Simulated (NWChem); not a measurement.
**One shape, several levels: C3H6O (acetone)**

We compute a comparison of 4 runs (r2SCAN/cc-pVDZ, M06-L/cc-pVDZ, PBE0/cc-pVDZ, TPSS/cc-pVDZ) of C3H6O (acetone). 

The results are computed with NWChem 7.3.0.

**What is known from experiment.**

The most precise data for acetone, $\mathrm{CH_3C(O)CH_3}$, are its rotational constants. For the ground vibrational state of the main isotopologue, $A = 10165.21778(28)$, $B = 8515.16307(25)$ and $C = 4910.19878(21)$ MHz, quoted from earlier work [2]. For $\mathrm{^{13}CH_3C(O)CH_3}$, millimetre and submillimetre absorption of an enriched gas sample gave $A = 10083.03346(8)$, $B = 8277.506507(96)$ and $C = 4811.468723(58)$ MHz, in a fit reaching 1100 GHz [2]. Both sets come from the ERHAM internal-rotation model in A-reduction, with standard errors in parentheses [2]. The substitution lowers $A$, $B$ and $C$ by 82.2, 237.7 and 98.7 MHz; a calculated geometry should reproduce these differences closely, with no change in its electronic energy surface.

Two torsionally excited states of the main isotopologue were fitted from room-temperature spectra; the constants are effective ones, and the authors advise caution with the excited-state model [1]. For $v_{12}=1$, $A = 10177.0066(33)$, $B = 8502.9735(21)$ and $C = 4910.3451(15)$ MHz [1]. For $v_{17}=1$, $A = 10191.123(98)$ and $B = 8480.859(81)$ MHz [1]. Relative to the ground state, $A$ rises by 11.8 and 25.9 MHz and $B$ falls by 12.2 and 34.3 MHz, so a single torsional quantum moves these constants by far more than the fitting errors.

The dipole moment is $2.93 \pm 0.03$ D along the $b$ inertial axis, an earlier result that two papers quote [1][2]. As this is the only nonzero component [2], it can be compared directly with a calculated total moment. The effective barrier to methyl internal rotation, derived in earlier work for the main isotopologue, is $249.232\ \mathrm{cm^{-1}}$ [2].

The vibrational data are coarser. Acetone vapour in humid air absorbs near 2970, 1735, 1435, 1365, 1217 and $1092\ \mathrm{cm^{-1}}$, an attribution that rests on a database [4]. A peak at $1738\ \mathrm{cm^{-1}}$, which emerged when 2-propanol was heated over alumina, was assigned to the C=O stretch of acetone [5]. It agrees with the 1735 band to $3\ \mathrm{cm^{-1}}$.

Acetone diluted 1:10 in porous $\mathrm{N_2}$ ice at 11 K, measured by FTIR transmission before irradiation, has its C=O stretch at $1710.9\ \mathrm{cm^{-1}}$ [3]. This is 24 to $27\ \mathrm{cm^{-1}}$ below the gas values, probably because of the surroundings, so the gas values are the better reference for a free molecule. Other bands of the ice include the $\mathrm{CC_2}$ symmetric and antisymmetric stretches at 791.8 and $1229.0\ \mathrm{cm^{-1}}$, $\mathrm{CH_3}$ rocking at 871.3, 897.9 and $1096.8\ \mathrm{cm^{-1}}$, and asymmetric $\mathrm{CH_3}$ stretches at 2970.2 and $3006.3\ \mathrm{cm^{-1}}$ [3]. Bands at 1366.2 and $1419.7\ \mathrm{cm^{-1}}$ are both assigned to symmetric $\mathrm{CH_3}$ deformation [3]; for the second this is unusual, since acetone bands above $1400\ \mathrm{cm^{-1}}$ normally belong to asymmetric deformations.

A static calculation yields equilibrium rotational constants, which differ from the ground-state ones by up to about 1 %, and harmonic wavenumbers, which lie above the observed fundamentals by roughly $30\ \mathrm{cm^{-1}}$ for C=O and by some 4 % for the C–H stretches.

Sources

[1] "Laboratory rotational spectroscopy of isotopic acetone, CH$_3^{13}$C(O)CH$_3$ and $^{13}$CH$_3$C(O)CH$_3$, and astronomical search in Sagittarius B2(N2)" (2019, arXiv:1907.08073)
[2] "LLWP -- A new Loomis-Wood Software at the Example of Acetone-13C1" (2022, arXiv:2207.13953)
[3] "Chemical reactions in the nitrogen-acetone ice induced by cosmic ray analogs: relevance for the Solar System" (2017, arXiv:1712.01829)
[4] "In situ IR spectroscopy data and effect of the operational parameters on the photocatalytic activity of N-doped TiO2" (2019, doi:10.1016/j.dib.2019.103917)
[5] "Na-Influenced Bulk and Surface Properties of the So-Called Iota(ι)-Alumina: Spectroscopy and Microscopy Studies" (2021, doi:10.3389/fchem.2021.633877)

This is context; the session makes no direct comparison.

### 1 The structure to begin with

The species is C3H6O (10 atoms), meant as a singlet with charge 0. As SMILES, `CC(C)=O`. Geometry: relaxed at PBE0-D4/def2-TZVP.

Bond lengths: C1–C2 1.506 Å, C2–C3 1.506 Å, C2–O4 1.206 Å, C1–H5 1.093 Å, C1–H6 1.094 Å, C1–H7 1.088 Å, C3–H8 1.094 Å, C3–H9 1.088 Å, C3–H10 1.093 Å. Some angles: C1–C2–C3 116.4°, C1–C2–O4 121.8°, C3–C2–O4 121.8°, C2–C1–H5 110.6°, C2–C1–H6 109.7°, C2–C1–H7 110.1°, C2–C3–H8 109.7°, C2–C3–H9 110.1°, C2–C3–H10 110.6°, H5–C1–H6 106.8°.

### 2 Energy and forces at r2SCAN/cc-pVDZ (run 1)

input.xyz

```xyz
10
C3H6O
C     -0.763500     0.843700    -0.605500
C      0.498000     0.046700    -0.400600
C      0.525100    -0.866200     0.797100
O      1.435000     0.134800    -1.154100
H     -1.637300     0.186500    -0.611300
H     -0.898500     1.540800     0.227000
H     -0.707800     1.399400    -1.539600
H     -0.233900    -1.646100     0.683600
H      1.506700    -1.325600     0.895800
H      0.276100    -0.314000     1.707400
```

run.py

```python
from ase.io import read
from ase.calculators.nwchem import NWChem

atoms = read('input.xyz')

calc = NWChem(
    label='input',
    theory='dft',
    memory='2200 mb',
    basis='cc-pVDZ',
    basispar='spherical bse',
    dft={'xc': 'r2scan', 'mult': '1', 'grid': 'xfine', 'convergence': 'energy 1e-08', 'iterations': '100', 'mulliken': None, 'print': 'low'},
)
atoms.calc = calc

forces = atoms.get_forces()
e = atoms.get_potential_energy()
print(f"E = {e:.6f} eV")
print("forces (eV/A):")
for s, f in zip(atoms.symbols, forces):
    print(f"{s:2s} {f[0]:10.5f} {f[1]:10.5f} {f[2]:10.5f}")
```

Started as:

```sh
$ export ASE_NWCHEM_COMMAND="nwchem PREFIX.nwi > PREFIX.nwo"
$ python run.py
```

The program printed:

```text
E = -5253.213800 eV
forces (eV/A):
C     0.03492   -0.06176    0.03229
C    -0.46136   -0.04340    0.37173
C    -0.03327    0.06366   -0.03481
O     0.78028    0.07307   -0.62755
H    -0.26724   -0.16861    0.01147
H    -0.06181    0.19571    0.23310
H     0.02499    0.16188   -0.26863
H    -0.21731   -0.22183   -0.00828
H     0.28622   -0.13385    0.01918
H    -0.08546    0.13514    0.27146
```

The calculator wrote input.nwi:

```
title "input"

permanent_dir input

scratch_dir input

start input

geometry units angstrom nocenter noautosym noautoz
  C  -7.6349999999999996e-01 8.4370000000000001e-01 -6.0550000000000004e-01
  C  4.9800000000000000e-01 4.6699999999999998e-02 -4.0060000000000001e-01
  C  5.2510000000000001e-01 -8.6619999999999997e-01 7.9710000000000003e-01
  O  1.4350000000000001e+00 1.3480000000000000e-01 -1.1540999999999999e+00
  H  -1.6373000000000000e+00 1.8650000000000000e-01 -6.1129999999999995e-01
  H  -8.9849999999999997e-01 1.5407999999999999e+00 2.2700000000000001e-01
  H  -7.0779999999999998e-01 1.3994000000000000e+00 -1.5396000000000001e+00
  H  -2.3390000000000000e-01 -1.6460999999999999e+00 6.8359999999999999e-01
  H  1.5066999999999999e+00 -1.3255999999999999e+00 8.9580000000000004e-01
  H  2.7610000000000001e-01 -3.1400000000000000e-01 1.7074000000000000e+00
end

memory 2200 mb

basis spherical bse noprint
   * library cc-pVDZ
end

dft
  xc r2scan
  mult 1
  grid xfine
  convergence energy 1e-08
  iterations 100
  mulliken
  print low
end

task dft gradient
```

input.nwo:

```text
Northwest Computational Chemistry Package (NWChem) 7.3.0
             --------------------------------------------------------

           Job information
           ---------------

    nwchem branch   = 7.3.0
    use scalapack   = T
    input           = input.nwi
    prefix          = input.
    data base       = input/input.db
    status          = startup
    nproc           =        1

           Memory information
           ------------------

[... 5 lines left out ...]
    hardfail = no
[... 38 lines left out ...]
            Nuclear Dipole moment (a.u.)
[... 92 lines left out ...]
         Total DFT energy =     -193.052047969459
[... 1 line left out ...]
           Coulomb energy =      212.422575648298
[... 1 line left out ...]
 Nuclear repulsion energy =      119.918722289396
[... 29 lines left out ...]
                         DFT ENERGY GRADIENTS

    atom               coordinates                        gradient
                 x          y          z           x          y          z
   1 C      -1.442806   1.594362  -1.144229   -0.000679   0.001201  -0.000628
   2 C       0.941084   0.088250  -0.757024    0.008972   0.000844  -0.007229
   3 C       0.992295  -1.636881   1.506301    0.000647  -0.001238   0.000677
[... 6 lines of this table left out ...]
  10 H       0.521753  -0.593374   3.226518    0.001662  -0.002628  -0.005279

 Task  times  cpu:       48.5s     wall:       48.5s
 Total times  cpu:       48.6s     wall:       48.6s
```

Run time: 50 s. Hardware: 1 thread of AMD EPYC 9R45 (Zen 5), shared host; peak memory 0.15 GiB.

### 3 Energy and gradient at M06-L/cc-pVDZ (run 2)

run.nw

```
start run
title "C3H6O"
memory total 2200 mb

geometry units atomic noautosym nocenter noautoz
 C     -1.44280590     1.59436193    -1.14422917
 C      0.94108361     0.08825021    -0.75702429
 C      0.99229519    -1.63688077     1.50630069
 O      2.71175699     0.25473508    -2.18093292
 H     -3.09404858     0.35243392    -1.15518958
 H     -1.69791892     2.91169001     0.42896783
 H     -1.33754815     2.64448274    -2.90942234
 H     -0.44200694    -3.11067817     1.29181678
 H      2.84725035    -2.50502095     1.69281666
 H      0.52175338    -0.59337400     3.22651839
end

basis spherical bse
 * library cc-pVDZ
end

dft
 xc m06-l
 grid xfine
 convergence energy 1e-08
 maxiter 100
 mulliken
end

task dft gradient
```

Started as:

```sh
$ nwchem run.nw > run.out
```

The program printed:

```text
[...]
          Wavefunction type:  closed shell.
          No. of atoms     :    10
          No. of electrons :    32
[...]
          Charge           :     0
          Spin multiplicity:     1
[...]
          AO basis - number of functions:    86
[...]
              XC Information
              --------------
                        M06-L Method XC Functional
                         M06-L Exchange Functional  1.000
                       M06-L Correlation Potential  1.000
[...]
 d= 0,ls=0.0,diis     1   -193.0369697613 -3.13D+02  2.52D-02  8.30D-01     4.3
[...]
 d= 0,ls=0.0,diis    12   -193.1412814218 -2.31D-10  1.07D-07  7.34D-11    48.0
         Total DFT energy =     -193.141281421796
      One electron energy =     -498.439900213798
           Coulomb energy =      212.506644708835
    Exchange-Corr. energy =      -27.126739588368
 Nuclear repulsion energy =      119.918713671535
[...]
      Total Density - Mulliken Population Analysis
     ---------------------------------------------
    Atom       Charge   Shell Charges
 -----------   ------   -------------------------------------------------------
    1 C    6     6.09   2.01  0.67  0.41  2.11  0.85  0.03
    2 C    6     5.96   2.01  0.71  0.48  1.97  0.61  0.18
    3 C    6     6.09   2.01  0.67  0.41  2.11  0.85  0.03
    4 O    8     8.25   2.01  0.88  0.89  2.79  1.67  0.02
    5 H    1     0.94   0.76  0.15  0.03
    6 H    1     0.93   0.76  0.14  0.03
    7 H    1     0.93   0.76  0.14  0.03
    8 H    1     0.93   0.76  0.14  0.03
    9 H    1     0.93   0.76  0.14  0.03
   10 H    1     0.94   0.76  0.15  0.03
[...]
  wavefunction    = closed shell
[...]
```

Wall time 59 s (1 thread of AMD EPYC 9R45 (Zen 5), shared host); peak memory 0.15 GiB.

### 4 Energy and forces at PBE0/cc-pVDZ (run 3)

run.nw

```
start run
title "C3H6O"
memory total 2200 mb
charge 0
geometry units angstroms noautosym nocenter noautoz
  C       -0.763500       0.843700      -0.605500
  C        0.498000       0.046700      -0.400600
  C        0.525100      -0.866200       0.797100
  O        1.435000       0.134800      -1.154100
  H       -1.637300       0.186500      -0.611300
  H       -0.898500       1.540800       0.227000
  H       -0.707800       1.399400      -1.539600
  H       -0.233900      -1.646100       0.683600
  H        1.506700      -1.325600       0.895800
  H        0.276100      -0.314000       1.707400
end
basis spherical bse
  * library cc-pVDZ
end
dft
  xc pbe0
  grid xfine
  convergence energy 1e-08
  iterations 100
  mulliken
  noprint "final vectors analysis"
end
task dft gradient
```

Started as:

```sh
$ nwchem run.nw > run.out
```

The program printed:

```text
[...]
          Wavefunction type:  closed shell.
          No. of atoms     :    10
          No. of electrons :    32
[...]
          Charge           :     0
          Spin multiplicity:     1
[...]
          AO basis - number of functions:    86
[...]
              XC Information
              --------------
                         PBE0 Method XC Functional
                     Hartree-Fock (Exact) Exchange  0.250
          PerdewBurkeErnzerhof Exchange Functional  0.750
            Perdew 1991 LDA Correlation Functional  1.000 local
           PerdewBurkeErnz. Correlation Functional  1.000 non-local
[...]
 d= 0,ls=0.0,diis     1   -192.8340330929 -3.13D+02  2.15D-02  8.58D-01     3.7
[...]
 d= 0,ls=0.0,diis    10   -192.9383654777 -3.27D-10  1.22D-07  1.48D-10    33.3
         Total DFT energy =     -192.938365477736
      One electron energy =     -498.385871818259
           Coulomb energy =      212.418955377410
    Exchange-Corr. energy =      -26.890171326284
 Nuclear repulsion energy =      119.918722289396
[...]
      Total Density - Mulliken Population Analysis
     ---------------------------------------------
    Atom       Charge   Shell Charges
 -----------   ------   -------------------------------------------------------
    1 C    6     6.07   2.01  0.66  0.36  2.13  0.87  0.04
    2 C    6     6.02   2.01  0.70  0.48  1.97  0.68  0.18
    3 C    6     6.07   2.01  0.66  0.36  2.13  0.87  0.04
    4 O    8     8.21   2.01  0.85  0.89  2.80  1.64  0.02
    5 H    1     0.94   0.74  0.17  0.03
    6 H    1     0.93   0.73  0.17  0.03
    7 H    1     0.94   0.74  0.17  0.03
    8 H    1     0.93   0.73  0.17  0.03
    9 H    1     0.94   0.74  0.17  0.03
   10 H    1     0.94   0.74  0.17  0.03
[...]
  wavefunction    = closed shell
[...]
```

It took 40 s on 1 thread of AMD EPYC 9R45 (Zen 5), shared host; peak memory 0.15 GiB.

### 5 Energy and gradient at TPSS/cc-pVDZ (run 4)

work.xyz

```xyz
10
C3H6O
C     -0.763500     0.843700    -0.605500
C      0.498000     0.046700    -0.400600
C      0.525100    -0.866200     0.797100
O      1.435000     0.134800    -1.154100
H     -1.637300     0.186500    -0.611300
H     -0.898500     1.540800     0.227000
H     -0.707800     1.399400    -1.539600
H     -0.233900    -1.646100     0.683600
H      1.506700    -1.325600     0.895800
H      0.276100    -0.314000     1.707400
```

work.nw

```
start work
title "C3H6O"
memory 2200 mb
charge 0

geometry units angstrom noautosym nocenter noautoz
 load work.xyz
end

basis spherical bse
 C library cc-pVDZ
 O library cc-pVDZ
 H library cc-pVDZ
end

dft
 xc xtpss03 ctpss03
 grid xfine
 convergence energy 1e-08
 maxiter 100
 mulliken
end

task dft gradient
```

Started as:

```sh
$ nwchem work.nw > work.out
```

The program printed:

```text
[...]
          Wavefunction type:  closed shell.
          No. of atoms     :    10
          No. of electrons :    32
[...]
          Charge           :     0
          Spin multiplicity:     1
[...]
          AO basis - number of functions:    86
[...]
              XC Information
              --------------
                  TPSS metaGGA Exchange Functional  1.000
             TPSS03 metaGGA Correlation Functional  1.000
[...]
 d= 0,ls=0.0,diis     1   -193.0804805077 -3.13D+02  2.96D-02  8.53D-01     4.4
[...]
 d= 0,ls=0.0,diis    10   -193.1939093356 -7.83D-09  2.18D-07  4.97D-10    39.3
         Total DFT energy =     -193.193909335640
      One electron energy =     -498.425872050317
           Coulomb energy =      212.481758970089
    Exchange-Corr. energy =      -27.168518544808
 Nuclear repulsion energy =      119.918722289396
[...]
      Total Density - Mulliken Population Analysis
     ---------------------------------------------
    Atom       Charge   Shell Charges
 -----------   ------   -------------------------------------------------------
    1 C    6     6.01   2.01  0.67  0.34  2.13  0.82  0.04
    2 C    6     6.03   2.01  0.71  0.46  1.99  0.68  0.17
    3 C    6     6.01   2.01  0.67  0.34  2.13  0.82  0.04
    4 O    8     8.20   2.01  0.86  0.89  2.81  1.61  0.02
    5 H    1     0.96   0.76  0.18  0.03
    6 H    1     0.95   0.75  0.17  0.03
    7 H    1     0.96   0.76  0.18  0.03
    8 H    1     0.95   0.75  0.17  0.03
    9 H    1     0.96   0.76  0.18  0.03
   10 H    1     0.96   0.76  0.18  0.03
[...]
  wavefunction    = closed shell
[...]
```

It took 50 s on 1 thread of AMD EPYC 9R45 (Zen 5), shared host; peak memory 0.15 GiB.

### 6 The series

```csv
run,level,energy (Eh),largest force (eV/Å),wall time
1,r2SCAN/cc-pVDZ,-193.052048,1.004,50 s
2,M06-L/cc-pVDZ,-193.141281,0.839,59 s
3,PBE0/cc-pVDZ,-192.938365,0.494,40 s
4,TPSS/cc-pVDZ,-193.193909,1.685,50 s
```

### 7 Summary of results

```
                       quantity          value
            run 4: total energy  -193.19391 Eh
           run 4: dipole moment         2.60 D
             run 4: HOMO energy       -5.38 eV
             run 4: LUMO energy       -1.06 eV
           run 4: HOMO–LUMO gap        4.32 eV
run 4: largest force on an atom     1.685 eV/Å
```

What this shows: Over runs 2, 3, 4 the dipole moment (its size) runs from 2.60 D (TPSS/cc-pVDZ) to 2.76 D (PBE0/cc-pVDZ). Totals of different functionals can't be ranked against each other. All runs together took 3.3 min, the longest 59 s.
